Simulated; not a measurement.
## MgTe: equation of state with LDA

Crystal: MgTe.

```
Te Mg
1.0
     4.21429    0.00000    0.00000
    -2.10715    3.64969    0.00000
     0.00000    0.00000    6.86211
Te Mg
2 2
Direct
  0.66667 0.33333 0.75000
  0.33333 0.66667 0.25000
  0.00000 0.00000 0.00000
  0.00000 0.00000 0.50000
```

The cell comes from a database or a generator and needn't be the stable form of this composition.

```
Program             : unnamed code
Task                : equation of state
Functional          : LDA
Potentials or basis : built-in PAW
Cutoff              : 420 eV
Density cutoff      : 1680 eV
k mesh              : 7 × 7 × 4
Occupations         : fermi-dirac, width 0.05 eV
Spin                : no spin polarisation
```

* Equilibrium volume: 24.99 Å³/atom
* Bulk modulus at fixed shape and positions: 53 GPa
* Pressure derivative of the bulk modulus: 4.3

Energy against volume, from the lowest point:
```
volume (Å³/atom)  energy (meV/atom)
          24.803               0.00
          25.331               0.55
          25.859               4.55
          26.386              11.63
          26.914              21.47
          27.442              33.79
          27.969              48.32
```

All runs of the series together: 22 s on 2 threads of Intel(R) Xeon(R) Processor @ 2.70GHz, with other jobs on the host.

Caveat: the cell was scaled at fixed shape and fractional positions, which overstates the stiffness of a crystal with free parameters, most of all of layers and chains. Spin-orbit coupling is left out, which matters for the levels of Te.
